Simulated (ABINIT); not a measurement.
# CuO (Tenorite) (C2/c) in ABINIT: equation of state

Aim: energy against volume of CuO (Tenorite) in PBE, for its equilibrium volume and stiffness.

All numbers are computed with ABINIT 10.8.3 (patched build); they aren't measurements. Logs are shortened: lines on timing, memory, paths and dates and some standing lists are left out, and cuts for length are marked. The log counts tension as positive stress, the text compression.

**1. The crystal as given**

Symmetry: C2/c, No. 15, monoclinic system. Conventional cell: a = 4.684 Å, b = 3.423 Å, c = 5.129 Å, α = 90.00°, β = 99.54°, γ = 90.00°. Cu (site symmetry -1) has 4 O at 1.95 to 1.96 Å as nearest neighbours. O (site symmetry 2) is surrounded by 4 Cu at 1.95 to 1.96 Å.

**2. Equation of state, PBE**

run.abi reads:

```
# Datasets: one volume each
ndtset 7
scalecart1 3*0.9795861087
scalecart2 3*0.9864848297
scalecart3 3*0.9932883884
scalecart4 3*1.0000000000
scalecart5 3*1.0066227096
scalecart6 3*1.0131594038
scalecart7 3*1.0196128224

# Pseudopotentials
pp_dirpath "./"
pseudos "Cu.GGA_PBE-JTH.xml, O.GGA_PBE-JTH.xml"

# Structure
acell 5.4811209356 5.4811209356 9.692027348
rprim
     0.8073996500    -0.5900049196     0.0000000000
     0.8073996500     0.5900049196     0.0000000000
    -0.1657361228     0.0000000000     0.9861701362
ntypat 2
znucl 29 8
natom 4
typat 1 1 2 2
xred
     0.5000000000     0.0000000000     0.5000000000
     0.0000000000     0.5000000000     0.0000000000
     0.4184000000     0.5816000000     0.7500000000
     0.5816000000     0.4184000000     0.2500000000
chkprim 0
chksymtnons 0
tolsym 1.0e-6

# Plane-wave basis
ecut 26.0
pawecutdg 48.0
pawxcdev 0

# k points
kptopt 1
ngkpt 10 10 5
nshiftk 1
shiftk 0.0 0.0 0.0

# Exchange and correlation
ixc 11

# Bands and occupations
nband 30
occopt 3
tsmear 0.00183747

# SCF cycle
nstep 100
tolvrs 1.0e-9

# Output
iomode 3
prtwf 0
prtden 0
prteig 0
prtebands 0
enunit 2
```

Potentials or basis: JTH PAW PBE v2.0.

Started as:

```console
> mpirun --bind-to none -np 4 abinit run.abi > log 2>&1
```

run.abo:

```text
.Version 10.8.3 of ABINIT
 DATASET    1 : space group C2/c (# 15); Bravais mC (1-face-center monocl.)
================================================================================
 Values of the parameters that define the memory need for DATASET  1.
     intxc =       0    ionmov =       0      iscf =      17    lmnmax =      18
     lnmax =       6     mgfft =      45  mpssoang =       3    mqgrid =    3001
     natom =       4  nloc_mem =       2    nspden =       1   nspinor =       1
    nsppol =       1      nsym =       4    n1xccc =       1    ntypat =       2
    occopt =       3   xclevel =       2
       mpw =        1650          nfft =       32805          nkpt =         141
Pmy_natom=         1
 PAW method is used; the additional fine FFT grid is defined by:
   mgfftf=        60    nfftf =     77760
================================================================================
================================================================================
[... 77 lines left out ...]
================================================================================
 Values of the parameters that define the memory need for DATASET  7.
     intxc =       0    ionmov =       0      iscf =      17    lmnmax =      18
     lnmax =       6     mgfft =      48  mpssoang =       3    mqgrid =    3040
     natom =       4  nloc_mem =       2    nspden =       1   nspinor =       1
    nsppol =       1      nsym =       4    n1xccc =       1    ntypat =       2
    occopt =       3   xclevel =       2
       mpw =        1860          nfft =       34992          nkpt =         141
Pmy_natom=         1
 PAW method is used; the additional fine FFT grid is defined by:
   mgfftf=        64    nfftf =     82944
================================================================================
================================================================================

--------------------------------------------------------------------------------
------------- Echo of variables that govern the present computation ------------
--------------------------------------------------------------------------------
 -outvars: echo values of preprocessed input variables --------
            acell      5.4811209356E+00  5.4811209356E+00  9.6920273480E+00 Bohr
              amu      6.35460000E+01  1.59994000E+01
          chkprim           0
      chksymtnons           0
             ecut      2.60000000E+01 Hartree
           enunit           2
                       outvar_i_n : Printing only first  50 k-points.
              ixc          11
           jdtset        1    2    3    4    5    6    7
                       outvar_i_n : Printing only first  50 k-points.
         kptrlatt       10    0    0      0   10    0      0    0    5
          kptrlen1     4.74708768E+01
          kptrlen2     4.78051897E+01
          kptrlen3     4.81348911E+01
          kptrlen4     4.84601367E+01
          kptrlen5     4.87810742E+01
          kptrlen6     4.90978432E+01
          kptrlen7     4.94105768E+01
            natom           4
            nband          30
           ndtset           7
            ngfft1         27      27      45
            ngfft2         27      27      45
[... 113 lines left out ...]

================================================================================

 chkinp: Checking input parameters for consistency, jdtset=   1.

 chkinp: Checking input parameters for consistency, jdtset=   2.
[... 52 lines left out ...]
- pspini: atom type   2  psp file is ./O.GGA_PBE-JTH.xml
 Pseudopotential format is: paw10
 basis_size (lnmax)=  4 (lmn_size=  8), orbitals=   0   0   1   1
 Spheres core radius: rc_sph= 1.41465230
 Shapefunction is SIN type: shapef(r)=[sin(pi*r/rshp)/(pi*r/rshp)]**2
 Radius for shape functions =  1.20231231
 Compensation charge density is not taken into account in XC energy/potential

   4.18034755E+03                                ecore*ucvol(ha*bohr**3)
--------------------------------------------------------------------------------

================================================================================

--- !BeginCycle
iteration_state: {dtset: 1, }
solver: {iscf: 17, nstep: 100, nline: 4, wfoptalg: 10, }
tolerances: {tolvrs: 1.00E-09, }
...
[... 1505 lines left out ...]
-Cartesian components of stress tensor (GPa)         [Pressure= -4.1447E+00 GPa]
- sigma(1 1)=  4.81044252E+00  sigma(3 2)=  0.00000000E+00
- sigma(2 2)=  9.29567605E-01  sigma(3 1)= -8.44493425E-02
- sigma(3 3)=  6.69419455E+00  sigma(2 1)=  0.00000000E+00

== END DATASET(S) ==============================================================
================================================================================

 -outvars: echo values of variables after computation  --------
            acell      5.4811209356E+00  5.4811209356E+00  9.6920273480E+00 Bohr
           etotal1    -4.2814181547E+02
           etotal2    -4.2814497774E+02
           etotal3    -4.2814726622E+02
           etotal4    -4.2814875476E+02
           etotal5    -4.2814953417E+02
           etotal6    -4.2814967906E+02
           etotal7    -4.2814925587E+02
            fcart1    -0.0000000000E+00 -0.0000000000E+00 -0.0000000000E+00
                      -0.0000000000E+00 -0.0000000000E+00 -0.0000000000E+00
                       7.9577084003E-21 -7.3198545560E-04 -1.7456890261E-21
                      -7.9577084003E-21  7.3198545560E-04  1.7456890261E-21
            fcart2     2.4834871710E-20 -0.0000000000E+00  4.1737578501E-21
                       2.4834871710E-20 -0.0000000000E+00  4.1737578501E-21
                      -1.1819972251E-19 -2.2662933004E-03 -2.1020868376E-20
                       6.8529979089E-20  2.2662933004E-03  1.2673352676E-20
            fcart3     5.4210108624E-20 -0.0000000000E+00  1.3552527156E-20
                       5.4210108624E-20 -0.0000000000E+00  1.3552527156E-20
[... 66 lines left out ...]
                       1.1709249992E+00  8.5564999938E-01  0.0000000000E+00
                       1.7043294289E+00  2.7928415980E-01  3.7934020433E+00
                       2.1293431419E+00 -2.7928415980E-01  1.2644673478E+00
           xangst5     7.5085124004E-01 -8.6131672085E-01  2.5456830956E+00
                       1.1786796955E+00  8.6131672085E-01  0.0000000000E+00
                       1.7156167078E+00  2.8113377768E-01  3.8185246435E+00
                       2.1434451632E+00 -2.8113377768E-01  1.2728415478E+00
           xangst6     7.5572703401E-01 -8.6690984323E-01  2.5622139684E+00
                       1.1863336741E+00  8.6690984323E-01  0.0000000000E+00
                       1.7267573881E+00  2.8295937283E-01  3.8433209526E+00
                       2.1573640282E+00 -2.8295937283E-01  1.2811069842E+00
           xangst7     7.6054071178E-01 -8.7243171086E-01  2.5785342426E+00
                       1.1938901433E+00  8.7243171086E-01  0.0000000000E+00
                       1.7377561393E+00  2.8476171042E-01  3.8678013639E+00
                       2.1711055708E+00 -2.8476171042E-01  1.2892671213E+00
             xred      5.0000000000E-01  4.4434862953E-17  5.0000000000E-01
                       3.5074093669E-17  5.0000000000E-01  0.0000000000E+00
                       4.1840000000E-01  5.8160000000E-01  7.5000000000E-01
                       5.8160000000E-01  4.1840000000E-01  2.5000000000E-01
 Calculation completed.
```

It took 11 min on 4 MPI ranks of Arm Neoverse V1, shared host; peak memory 0.68 GiB.

What came out:

```
Equilibrium volume                        : 10.49 Å³/atom
Bulk modulus at fixed shape and positions : 163 GPa
Pressure derivative of the bulk modulus   : 4.6
```

Energy against volume, from the lowest point:
| volume (Å³/atom) | energy (meV/atom) |
| --- | --- |
| 9.527 | 53.49 |
| 9.730 | 31.98 |
| 9.932 | 16.41 |
| 10.135 | 6.29 |
| 10.338 | 0.99 |
| 10.540 | 0.00 |
| 10.743 | 2.88 |

Caveat: pressures at fixed basis lie under the slope of the energies; the cell was scaled at fixed shape and fractional positions, which overstates the stiffness of a crystal with free parameters, most of all of layers and chains; the run has no spin polarisation.
